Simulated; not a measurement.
# BaZn2P2: how the settings move a single-point run

Question: which choices in the input matter for BaZn2P2?

Method: reference: DFT, r2SCAN, plane waves, PAW.

3 further runs of the same task are left out: 3 that didn't finish.

**1. The system as given**

Symmetry: I4/mmm, No. 139, tetragonal system. The conventional cell has a = 4.001 Å, b = 4.001 Å, c = 13.286 Å, α = 90.00°, β = 90.00°, γ = 90.00°. Around Ba (site symmetry 4/mmm) lie 8 P at 3.40 Å and 8 Zn at 3.88 Å. Zn (site symmetry -4m2) has 4 P at 2.47 Å and 4 Zn at 2.83 Å as nearest neighbours. P (site symmetry 4mm) has 4 Zn at 2.47 Å and 4 Ba at 3.40 Å as nearest neighbours.

Coordinates:

```
Ba Zn P
1.0
    -2.00063    2.00063    6.64279
     2.00063   -2.00063    6.64279
     2.00063    2.00063   -6.64279
Ba Zn P
1 2 2
Cartesian
  0.0000 0.0000 0.0000
  0.0000 2.0006 3.3214
  2.0006 0.0000 3.3214
  0.0000 0.0000 4.7639
  0.0000 0.0000 8.5217
```

**2. Baseline**

The input, input.yaml:

```yaml
crystal:
  lattice:
    - [-2.0006273496, 2.0006273496, 6.6427948566]
    - [2.0006273496, -2.0006273496, 6.6427948566]
    - [2.0006273496, 2.0006273496, -6.6427948566]
  atoms:
    - { symbol: Ba, position: [0.0, 0.0, 0.0] }
    - { symbol: Zn, position: [0.75, 0.25, 0.5] }
    - { symbol: Zn, position: [0.25, 0.75, 0.5] }
    - { symbol: P, position: [0.3585751739, 0.3585751739, 0.0] }
    - { symbol: P, position: [0.6414248261, 0.6414248261, 0.0] }
kpoints:
  mp_grid: { grid: [6, 6, 6] }
hamiltonian:
  xc: r2scan
scf:
  occupations: { method: fermi_dirac, width: 0.02 }
  n_extra_bands: 5
output:
  forces: true
  stress: true
  eigenvalues: true
```

On the command line:

```
$ dft run input.yaml --threads 4 --pin off --max-ram 4608MiB --backend cpu --events-out ev --progress --plain --runs-dir out
```

The log of the run, shortened:

```text
Warning: RAYON_NUM_THREADS=4 ignored (pool sized by the plan → 4); use --threads N
[...]
scf.n_extra_bands = 5 over 22 filled bands (N_el = 44.0): the run solves 27 bands
[...]
Pseudopotentials: kind: paw
Pseudopotential: Ba, paw, valence charge 10, recommended cutoff 500 eV (meta_gga), Ba.paw
Pseudopotential: Zn, paw, valence charge 12, recommended cutoff 500 eV (meta_gga), Zn.paw
Pseudopotential: P, paw, valence charge 5, recommended cutoff 500 eV (meta_gga), P.paw
Functional definition: r2SCAN
[...]
Crystal: 5 atoms, lattice volume = 106.351 Å³
Basis set: ecut = 500 eV, 2721 PW (Γ), FFT grids on a1+a3, a2+a3, a3, exchange–correlation on 120×120×216 points (64 copies of the dense FFT grid, shifted against one another)
Bands: 27, of which v1, the nominal top of the filled ones, is band 22 counted from 1 (21 counted from 0)
Symmetry: 16 space group operations
Space group: I4/mmm (ITA 139), of the structure as read, at distance tolerance 4.7e-5 Å
k-points: 30 of 216
[...]
SCF iter   1: F=—  HF=-14138.170639 eV  |F-HF|=—  |Δ(HF+E_count)|=         —  Δρ=1.36e-2  dr2=1.49e-1  dr2_τ=1.53e-2  ethr=1.77e-3  ⟨swp⟩=9.7  Hψ=4798  notcnv=0
[...]
SCF iter   8: F=-14138.214957 eV  HF=-14138.214957 eV  |F-HF|=3.40e-9  |Δ(HF+E_count)|=   5.23e-8  Δρ=3.59e-6  dr2=1.09e-8  dr2_τ=2.55e-10  ethr=2.27e-10  ⟨swp⟩=11.4  Hψ=4329  notcnv=0
[...]
SCF converged after 8 iterations
Free energy (F): -14138.214957 eV
[...]
E sigma→0 (E₀):  -14138.214933 eV
Entropy (-TS):   -0.000048 eV (-0.010 meV/atom)
Fermi energy:    9.366795 eV
[...]
--- Forces (eV/Å), atoms counted from 1 ---
  atom   1  Ba     0.00000000     0.00000000     0.00000000
  atom   2  Zn     0.00000000     0.00000000     0.00000000
  atom   3  Zn     0.00000000    -0.00000000     0.00000000
  atom   4  P     -0.00000000     0.00000000    -0.00287492
  atom   5  P      0.00000000    -0.00000000     0.00287492
[...]
--- Stress (GPa, compression-positive) ---
        0.063330       0.000000       0.000000
        0.000000       0.063330       0.000000
        0.000000      -0.000000      -0.068662
  P = ⅓ Tr σ = 0.0193 GPa (0.193 kbar)
--- Band table (eV; the first three rows and the last of 30) ---
  k-point 0: bands = ["-19.8080", "-4.8698", "-4.3524", "-4.3524", "-3.0584", "-1.1424", "1.3535", "1.4225", "1.4707", "1.4707", "1.8264", "1.9254", "1.9254", "2.0195", "2.1252", "2.3698", "4.3913", "6.5541", "6.5541", "9.0898", "9.0898", "9.2956", "9.9203", "10.4929", "11.8681", [...]
[...]
```

Run time: 8.8 s. Hardware: 4 threads of an Arm CPU, shared host; peak memory 0.7 GiB.

**3. Changed: ecutwfc 750**

Changes to input.yaml since step 2:

```diff
@@ -22 +22,3 @@
   eigenvalues: true
+basis:
+  ecutwfc: 750
```

On the command line:

```
$ dft run input.yaml --threads 4 --pin off --max-ram 4608MiB --backend cpu --events-out ev --progress --plain --runs-dir out
```

The log of the run, shortened:

```text
Warning: RAYON_NUM_THREADS=4 ignored (pool sized by the plan → 4); use --threads N
[...]
scf.n_extra_bands = 5 over 22 filled bands (N_el = 44.0): the run solves 27 bands
[...]
[... 5 set-up lines as earlier in the session ...]
[...]
Crystal: 5 atoms, lattice volume = 106.351 Å³
Basis set: ecut = 750 eV, 4917 PW (Γ), FFT grids on a1+a3, a2+a3, a3, exchange–correlation on 144×144×288 points (64 copies of the dense FFT grid, shifted against one another)
Bands: 27, of which v1, the nominal top of the filled ones, is band 22 counted from 1 (21 counted from 0)
[... 1 set-up line as earlier in the session ...]
[...]
SCF iter   7: F=-14138.217818 eV  HF=-14138.217818 eV  |F-HF|=3.25e-8  |Δ(HF+E_count)|=   1.10e-6  Δρ=1.06e-5  dr2=8.22e-8  dr2_τ=3.65e-9  ethr=2.27e-10  ⟨swp⟩=11.8  Hψ=5825  notcnv=0
[...]
SCF converged after 7 iterations
Free energy (F): -14138.217818 eV
[...]
E sigma→0 (E₀):  -14138.217795 eV
Entropy (-TS):   -0.000048 eV (-0.010 meV/atom)
Fermi energy:    9.366589 eV
[...]
--- Forces (eV/Å), atoms counted from 1 ---
  atom   1  Ba     0.00000000     0.00000000     0.00000000
  atom   2  Zn    -0.00000000     0.00000000     0.00000000
  atom   3  Zn     0.00000000     0.00000000     0.00000000
  atom   4  P      0.00000000     0.00000000    -0.00305053
  atom   5  P      0.00000000    -0.00000000     0.00305053
[...]
--- Stress (GPa, compression-positive) ---
        0.060195      -0.000000       0.000000
       -0.000000       0.060195      -0.000000
        0.000000       0.000000      -0.072098
  P = ⅓ Tr σ = 0.0161 GPa (0.161 kbar)
--- Band table (eV; the first three rows and the last of 30) ---
[... band rows left out ...]
[...]
```

Run time: 15 s. Hardware: 4 threads of an Arm CPU, shared host; peak memory 0.99 GiB.

Changing the cutoff moves the energy by -0.6 meV/atom. More plane waves (750 against 500 eV) lower the energy, so the reference carries about that much basis error. Cost: 7 SCF cycles against 8, 15 s against 8.8 s.

**4. Variant: mixing.ndim 30**

Changes to input.yaml since step 2:

```diff
@@ -18,2 +18,4 @@
   n_extra_bands: 5
+  mixing: { ndim: 30 }
+  max_iter: 63
 output:
```

On the command line:

```
$ dft run input.yaml --threads 4 --pin off --max-ram 4608MiB --backend cpu --events-out ev --progress --plain --runs-dir out
```

The log of the run, shortened:

```text
Warning: RAYON_NUM_THREADS=4 ignored (pool sized by the plan → 4); use --threads N
[...]
scf.n_extra_bands = 5 over 22 filled bands (N_el = 44.0): the run solves 27 bands
[...]
[... 5 set-up lines as earlier in the session ...]
[...]
Crystal: 5 atoms, lattice volume = 106.351 Å³
Basis set: ecut = 500 eV, 2721 PW (Γ), FFT grids on a1+a3, a2+a3, a3, exchange–correlation on 120×120×216 points (64 copies of the dense FFT grid, shifted against one another)
Bands: 27, of which v1, the nominal top of the filled ones, is band 22 counted from 1 (21 counted from 0)
[... 1 set-up line as earlier in the session ...]
[...]
SCF iter   8: F=-14138.214957 eV  HF=-14138.214957 eV  |F-HF|=1.24e-8  |Δ(HF+E_count)|=   4.08e-8  Δρ=4.50e-6  dr2=3.09e-8  dr2_τ=5.06e-10  ethr=2.27e-10  ⟨swp⟩=11.3  Hψ=4363  notcnv=0
[...]
SCF converged after 8 iterations
Free energy (F): -14138.214957 eV
[...]
E sigma→0 (E₀):  -14138.214933 eV
Entropy (-TS):   -0.000048 eV (-0.010 meV/atom)
Fermi energy:    9.366810 eV
[...]
--- Forces (eV/Å), atoms counted from 1 ---
  atom   1  Ba     0.00000000     0.00000000     0.00000000
  atom   2  Zn    -0.00000000     0.00000000     0.00000000
  atom   3  Zn     0.00000000    -0.00000000     0.00000000
  atom   4  P      0.00000000    -0.00000000    -0.00287982
  atom   5  P      0.00000000     0.00000000     0.00287982
[...]
--- Stress (GPa, compression-positive) ---
        0.063337      -0.000000       0.000000
       -0.000000       0.063337      -0.000000
        0.000000       0.000000      -0.068621
  P = ⅓ Tr σ = 0.0194 GPa (0.194 kbar)
--- Band table (eV; the first three rows and the last of 30) ---
[... band rows left out ...]
[...]
```

Run time: 8.8 s. Hardware: 4 threads of an Arm CPU, shared host; peak memory 0.71 GiB.

Energy and cycle count are those of the reference, so the change (mixing) left the result and the number of cycles as they were.

**5. Changed: mp_grid.grid [4, 4, 4]**

Changes to input.yaml since step 2:

```diff
@@ -12,3 +12,3 @@
 kpoints:
-  mp_grid: { grid: [6, 6, 6] }
+  mp_grid: { grid: [4, 4, 4] }
 hamiltonian:
```

On the command line:

```
$ dft run input.yaml --threads 4 --pin off --max-ram 4608MiB --backend cpu --events-out ev --progress --plain --runs-dir out
```

The log of the run, shortened:

```text
Warning: RAYON_NUM_THREADS=4 ignored (pool sized by the plan → 4); use --threads N
[...]
scf.n_extra_bands = 5 over 22 filled bands (N_el = 44.0): the run solves 27 bands
[...]
[... 5 set-up lines as earlier in the session ...]
[...]
Crystal: 5 atoms, lattice volume = 106.351 Å³
Basis set: ecut = 500 eV, 2721 PW (Γ), FFT grids on a1+a3, a2+a3, a3, exchange–correlation on 120×120×216 points (64 copies of the dense FFT grid, shifted against one another)
Bands: 27, of which v1, the nominal top of the filled ones, is band 22 counted from 1 (21 counted from 0)
[... 1 set-up line as earlier in the session ...]
[...]
SCF iter   8: F=-14138.134869 eV  HF=-14138.134869 eV  |F-HF|=2.83e-9  |Δ(HF+E_count)|=   4.34e-8  Δρ=3.47e-6  dr2=1.06e-8  dr2_τ=1.91e-10  ethr=2.09e-10  ⟨swp⟩=3.2  Hψ=1565  notcnv=0
[...]
SCF converged after 8 iterations
Free energy (F): -14138.134869 eV
[...]
E sigma→0 (E₀):  -14138.134778 eV
Entropy (-TS):   -0.000180 eV (-0.036 meV/atom)
Fermi energy:    9.376912 eV
[...]
--- Forces (eV/Å), atoms counted from 1 ---
  atom   1  Ba     0.00000000     0.00000000     0.00000000
  atom   2  Zn     0.00000000    -0.00000000     0.00000000
  atom   3  Zn    -0.00000000     0.00000000     0.00000000
  atom   4  P      0.00000000     0.00000000     0.02317643
  atom   5  P      0.00000000     0.00000000    -0.02317643
[...]
--- Stress (GPa, compression-positive) ---
        0.230985       0.000000       0.000000
        0.000000       0.230985       0.000000
        0.000000       0.000000      -0.173359
  P = ⅓ Tr σ = 0.0962 GPa (0.962 kbar)
--- Band table (eV; the first three rows and the last of 13) ---
[... band rows left out ...]
[...]
```

Wall time 5.3 s (4 threads of an Arm CPU, shared host); peak memory 0.67 GiB.

Changing the k-point mesh moves the energy by +16.0 meV/atom, and the largest force goes from 0.00 to 0.02 eV/Å. The energy is not variational in the mesh, so the sign tells nothing. Cost: 5.3 s against 8.8 s.

**6. Changed: occupations.width 0.001**

Changes to input.yaml since step 2:

```diff
@@ -16,3 +16,3 @@
 scf:
-  occupations: { method: fermi_dirac, width: 0.02 }
+  occupations: { method: fermi_dirac, width: 0.001 }
   n_extra_bands: 5
```

On the command line:

```
$ dft run input.yaml --threads 4 --pin off --max-ram 4608MiB --backend cpu --events-out ev --progress --plain --runs-dir out
```

The log of the run, shortened:

```text
Warning: RAYON_NUM_THREADS=4 ignored (pool sized by the plan → 4); use --threads N
[...]
scf.n_extra_bands = 5 over 22 filled bands (N_el = 44.0): the run solves 27 bands
[...]
[... 5 set-up lines as earlier in the session ...]
[...]
Crystal: 5 atoms, lattice volume = 106.351 Å³
Basis set: ecut = 500 eV, 2721 PW (Γ), FFT grids on a1+a3, a2+a3, a3, exchange–correlation on 120×120×216 points (64 copies of the dense FFT grid, shifted against one another)
Bands: 27, of which v1, the nominal top of the filled ones, is band 22 counted from 1 (21 counted from 0)
[... 1 set-up line as earlier in the session ...]
[...]
SCF iter   8: F=-14138.214946 eV  HF=-14138.214946 eV  |F-HF|=3.46e-9  |Δ(HF+E_count)|=   5.22e-8  Δρ=3.58e-6  dr2=1.08e-8  dr2_τ=2.53e-10  ethr=2.27e-10  ⟨swp⟩=12.0  Hψ=4109  notcnv=0
[...]
SCF converged after 8 iterations
Free energy (F): -14138.214946 eV
[...]
E sigma→0 (E₀):  -14138.214946 eV
Fermi energy:    9.367385 eV
[...]
--- Forces (eV/Å), atoms counted from 1 ---
  atom   1  Ba     0.00000000     0.00000000     0.00000000
  atom   2  Zn     0.00000000    -0.00000000     0.00000000
  atom   3  Zn     0.00000000    -0.00000000     0.00000000
  atom   4  P      0.00000000    -0.00000000    -0.00275848
  atom   5  P      0.00000000     0.00000000     0.00275848
[...]
--- Stress (GPa, compression-positive) ---
        0.062303       0.000000       0.000000
        0.000000       0.062303       0.000000
        0.000000       0.000000      -0.064260
  P = ⅓ Tr σ = 0.0201 GPa (0.201 kbar)
--- Band table (eV; the first three rows and the last of 30) ---
[... band rows left out ...]
[...]
```

It took 9.2 s on 4 threads of an Arm CPU, shared host; peak memory 0.71 GiB.

Changing the smearing hardly moves the energy: 0.0 meV/atom.

**7. The same system, input altered**

Changes to input.yaml since step 2:

```diff
@@ -16,3 +16,3 @@
 scf:
-  occupations: { method: fermi_dirac, width: 0.02 }
+  occupations: { method: fixed }
   n_extra_bands: 5
```

On the command line:

```
$ dft run input.yaml --threads 4 --pin off --max-ram 4608MiB --backend cpu --events-out ev --progress --plain --runs-dir out
```

The log of the run, shortened:

```text
Warning: RAYON_NUM_THREADS=4 ignored (pool sized by the plan → 4); use --threads N
[...]
scf.n_extra_bands = 5 over 22 filled bands (N_el = 44.0): the run solves 27 bands
[...]
[... 5 set-up lines as earlier in the session ...]
[...]
Crystal: 5 atoms, lattice volume = 106.351 Å³
Basis set: ecut = 500 eV, 2721 PW (Γ), FFT grids on a1+a3, a2+a3, a3, exchange–correlation on 120×120×216 points (64 copies of the dense FFT grid, shifted against one another)
Bands: 27, of which v1, the nominal top of the filled ones, is band 22 counted from 1 (21 counted from 0)
[... 1 set-up line as earlier in the session ...]
[...]
SCF iter   8: F=-14138.214946 eV  HF=-14138.214946 eV  |F-HF|=3.18e-9  |Δ(HF+E_count)|=   5.49e-8  Δρ=3.62e-6  dr2=1.13e-8  dr2_τ=2.52e-10  ethr=2.27e-10  ⟨swp⟩=13.8  Hψ=5353  notcnv=0
[...]
SCF converged after 8 iterations
Free energy (F): -14138.214946 eV
[...]
E sigma→0 (E₀):  -14138.214946 eV
Fermi energy:    9.295715 eV
[...]
--- Forces (eV/Å), atoms counted from 1 ---
  atom   1  Ba     0.00000000     0.00000000     0.00000000
  atom   2  Zn     0.00000000    -0.00000000     0.00000000
  atom   3  Zn     0.00000000     0.00000000     0.00000000
  atom   4  P     -0.00000000     0.00000000    -0.00275762
  atom   5  P     -0.00000000     0.00000000     0.00275762
[...]
--- Stress (GPa, compression-positive) ---
        0.062305       0.000000       0.000000
        0.000000       0.062305       0.000000
        0.000000       0.000000      -0.064260
  P = ⅓ Tr σ = 0.0201 GPa (0.201 kbar)
--- Band table (eV; the first three rows and the last of 30) ---
[... band rows left out ...]
[...]
```

It took 9.1 s on 4 threads of an Arm CPU, shared host; peak memory 0.7 GiB.

**8. Can this result be trusted?**

The run converged and reported no error. That alone doesn't make the input a sound one.

Fixed occupations are right only where a gap separates filled from empty bands at every k-point. This system has one (0.14 eV on the mesh), so they are sound here.

The occupations need no remedy; a run with other occupations serves as a check.

Changing the smearing leaves the energy as it was (0.0 meV/atom).

**9. Variant: occupations.method methfessel_paxton, occupations.width 0.2**

Changes to input.yaml since step 2:

```diff
@@ -16,3 +16,3 @@
 scf:
-  occupations: { method: fermi_dirac, width: 0.02 }
+  occupations: { method: methfessel_paxton, width: 0.2 }
   n_extra_bands: 5
```

On the command line:

```
$ dft run input.yaml --threads 4 --pin off --max-ram 4608MiB --backend cpu --events-out ev --progress --plain --runs-dir out
```

The log of the run, shortened:

```text
Warning: RAYON_NUM_THREADS=4 ignored (pool sized by the plan → 4); use --threads N
[...]
scf.n_extra_bands = 5 over 22 filled bands (N_el = 44.0): the run solves 27 bands
[...]
[... 5 set-up lines as earlier in the session ...]
[...]
Crystal: 5 atoms, lattice volume = 106.351 Å³
Basis set: ecut = 500 eV, 2721 PW (Γ), FFT grids on a1+a3, a2+a3, a3, exchange–correlation on 120×120×216 points (64 copies of the dense FFT grid, shifted against one another)
Bands: 27, of which v1, the nominal top of the filled ones, is band 22 counted from 1 (21 counted from 0)
[... 1 set-up line as earlier in the session ...]
[...]
Free energy (F): -14138.214680 eV
[...]
E sigma→0 (E₀):  -14138.215223 eV
Entropy (-TS):   0.002173 eV (0.435 meV/atom)
Fermi energy:    9.292778 eV
Step filling:    the computed levels leave a gap of 0.1440 eV = 0.7 smearing widths at the electron count; against every level under it full and every level over it empty, smearing changes F+E_penalty+E_count by +0.268 meV and its σ→0 estimate by -0.276 meV
[...]
--- Forces (eV/Å), atoms counted from 1 ---
  atom   1  Ba     0.00000000     0.00000000    -0.00000000
  atom   2  Zn    -0.00000000    -0.00000000     0.00000000
  atom   3  Zn    -0.00000000    -0.00000000     0.00000000
  atom   4  P     -0.00000000     0.00000000    -0.00163916
  atom   5  P     -0.00000000    -0.00000000     0.00163916
[...]
--- Stress (GPa, compression-positive) ---
        0.076016       0.000000       0.000000
        0.000000       0.076016       0.000000
        0.000000       0.000000      -0.100709
  P = ⅓ Tr σ = 0.0171 GPa (0.171 kbar)
--- Band table (eV; the first three rows and the last of 30) ---
[... band rows left out ...]
[...]
```

Wall time 8.9 s (4 threads of an Arm CPU, shared host); peak memory 0.71 GiB.

Changing the smearing leaves the energy as it was (-0.1 meV/atom).

**10. Comparison**

```csv
run,ending,energy change,pressure (GPa),gap (eV),force (eV/Å),cycles,time
reference,converged,0,0.0,0.14,0.00,8,8.8 s
1: ecutwfc 750,converged,-0.6 meV/atom,0.0,0.14,0.00,7,15 s
2: mixing.ndim 30,converged,0.0 meV/atom,0.0,0.14,0.00,8,8.8 s
"3: mp_grid.grid [4, 4, 4]",converged,+16.0 meV/atom,0.1,0.14,0.02,8,5.3 s
4: occupations.width 0.001,converged,0.0 meV/atom (σ→0),0.0,0.14,0.00,8,9.2 s
"5: occupations.method fixed, width left out",converged,0.0 meV/atom (σ→0),0.0,0.14,0.00,8,9.1 s
"6: occupations.method methfessel_paxton, occupations.width 0.2",converged,-0.1 meV/atom (σ→0),0.0,0.14,0.00,8,8.9 s
```

Residual by cycle in the longest SCF loop of each run; runs are numbered as in the table. The quantity is the density residual dr2, in eV.

```csv
cycle,reference,run 1,run 2,run 3,run 4,run 5,run 6
1,0.149,0.144,0.149,0.147,0.149,0.148,0.149
2,0.0112,0.0118,0.109,0.0126,0.0112,0.0114,0.0112
3,0.00888,0.00913,0.00529,0.00946,0.00888,0.00891,0.00888
4,0.00102,0.0011,0.00104,0.00127,0.00103,0.00101,0.00104
5,8.6e-5,8.6e-5,4.0e-5,1.0e-4,8.7e-5,8.7e-5,8.6e-5
6,3.3e-6,3.1e-6,1.4e-6,3.9e-6,3.3e-6,3.4e-6,3.2e-6
7,1.1e-7,8.2e-8,2.8e-7,9.2e-8,1.1e-7,1.1e-7,1.1e-7
8,1.1e-8,-,3.1e-8,1.1e-8,1.1e-8,1.1e-8,1.1e-8
```

What this shows: Of the variants the dearest is «ecutwfc 750» (15 s), the cheapest «mp_grid.grid [4, 4, 4]» (5.3 s), on a shared host. The gap of the reference lacks spin-orbit coupling, though the cell holds Ba.
